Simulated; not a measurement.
## GaIr under pressure: fit and missing row

GaIr, Pm-3m, a = 3.020 Å. The structure is a COD entry; whether it is the stable form wasn't checked. The program: PBEsol, PAW, 420 eV, Γ-centred 14×14×14 mesh on 2 atoms, Gaussian smearing 0.10 eV; no spin polarisation. Cell and atoms are relaxed at each pressure, and no other structure is tried, so the rows at high pressure may lie past a change of phase.

```tsv
V (Å³/atom)	P (GPa)
?	59.98
12.495	30.00
13.045	15.00
13.353	8.00
13.602	3.00
13.765	-0.01
13.944	-3.07
```

Question: Take V0 = 13.765 Å³/atom, count pressures from its P0 = -0.01 GPa, fit the third-order Birch–Murnaghan form to the other rows, and predict the missing volume.

Answer: With the Eulerian strain f = ½[(V0/V)^(2/3) − 1] and y = (P − P0)/[3f(1 + 2f)^(5/2)], the form is the line y = B0 + 1.5 B0 (B0′ − 4) f. Rows (f, y): 0.03333, 255.4; 0.01823, 251.0; 0.01023, 248.1; 0.00399, 246.5; -0.00429, 242.9. Means f = 0.01230, y = 248.78; Σ(Δf)² = 0.0008260, ΣΔfΔy = 0.2703; the slope is their ratio. y = 244.8 + 327.2 f GPa, so B0 = 244.8 GPa and B0′ = 4 + 2 × (327.2)/(3 × 244.8) = 4.89. P = 59.98 GPa is met at f = 0.05771 (y = 263.68), so V = V0 (1 + 2f)^(−3/2) = 11.685 Å³/atom. The run gave 11.679 Å³/atom, so the fit is 0.006 Å³/atom too high, a small miss on the scale of the series. The form still works here, 91 % of the fitted range beyond its end.

Spin–orbit coupling is left out, which can shift energies with elements as heavy as these.

Cost: 7 of the runs behind this (inputs of 2 atoms) took 14 to 24 s of wall time each (median 15 s), on one thread of Arm Neoverse V1. Of these: PBEsol cell relaxation, 21 s. Launch command: `dft run input.yaml --threads 1 --pin off --max-ram 2560MiB --backend cpu --events-out ev --progress --plain --runs-dir out`. The hosts were shared, and the program was a development build.
